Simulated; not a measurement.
GaGeTe: relaxation of cell and atoms with PBE+D3(BJ)

Crystal: GaGeTe.

```
Te Ge Ga
1.0
     2.03608    1.17553   12.00491
    -2.03608    1.17553   12.00491
     0.00000   -2.35107   12.00491
Te Ge Ga
2 2 2
Direct
  0.88637 0.88637 0.88637
  0.11363 0.11363 0.11363
  0.67776 0.67776 0.67776
  0.32224 0.32224 0.32224
  0.74541 0.74541 0.74541
  0.25459 0.25459 0.25459
```

The cell is a database's computed one.

- Program: an electronic-structure code
- Task: relaxation of cell and atoms
- Functional: PBE
- Dispersion: D3(BJ)
- Potentials or basis: built-in PAW
- Cutoff: 420 eV (not typed: the program's choice for these potentials)
- k mesh: 8 × 8 × 8
- Occupations: fermi-dirac, width 0.05 eV
- Spin: no spin polarisation

```yaml
Relaxed_volume: 27.57 Å³/atom
Relaxed_cell: a = 11.774 Å, b = 11.774 Å, c = 11.774 Å, α = 19.90°, β = 19.90°, γ = 19.90°
Space_group_after_relaxing_to_0.05_Å: R-3m (No. 166)
Energy_gained_by_relaxing: 6.8 meV/atom
Ionic_steps: 6
Pressure_after_relaxing: 0.0 GPa
Largest_force_after_relaxing: 0.010 eV/Å
Band_gap_on_the_k_mesh: none (metal or under the smearing width)
```

Forces in eV/Å, atoms in the order of the input:
```
Te   0.000  0.000  0.007
Te   0.000  0.000 -0.007
Ge   0.000  0.000  0.010
Ge   0.000  0.000 -0.010
Ga   0.000  0.000  0.008
Ga   0.000  0.000 -0.008
```

The path:
| step | energy change (eV) | largest force (eV/Å) | volume (Å³) |
| --- | --- | --- | --- |
| 1 | 0.0000 | 0.2052 | 172.40 |
| 2 | -0.0208 | 0.2848 | 166.75 |
| 3 | -0.0397 | 0.0547 | 166.42 |
| 4 | -0.0420 | 0.0114 | 165.18 |
| 5 | -0.0421 | 0.0098 | 165.43 |
| 6 | -0.0409 | 0.0098 | 165.43 |

Final structure:
```
Te Ge Ga
1.0
     2.03455    1.17465   11.53708
    -2.03455    1.17465   11.53708
     0.00000   -2.34930   11.53708
Te Ge Ga
2 2 2
Direct
  0.88098 0.88098 0.88098
  0.11902 0.11902 0.11902
  0.67821 0.67821 0.67821
  0.32179 0.32179 0.32179
  0.74879 0.74879 0.74879
  0.25121 0.25121 0.25121
```

Levels at points of the mesh, in eV from the Fermi level:
```
              k point  band 40  band 41  band 42  band 43  band 44  band 45  band 46  band 47
   (0.00, 0.00, 0.00)    -1.23    -1.23    -0.86    -0.86     0.26     1.28     1.45     2.47
  (0.00, 0.00, -0.50)    -2.81    -2.78    -2.13    -2.05     0.82     0.86     1.11     1.85
 (0.00, -0.50, -0.50)    -2.64    -2.51    -2.18    -1.68     0.19     0.96     1.05     1.55
(-0.50, -0.50, -0.50)    -1.35    -0.81    -0.81     0.02     0.03     0.65     1.43     2.50
```

Run time: 94 s on 2 threads of Arm Neoverse V2, on a shared host, peak memory 0.76 GiB.

Caveat: the plane-wave basis is chosen anew once the cell has moved, so the energies of steps on either side of that aren't comparable; pairwise dispersion overbinds metals, which lowers pressure and volume. The run has no spin-orbit coupling, so splittings on Te are missing.
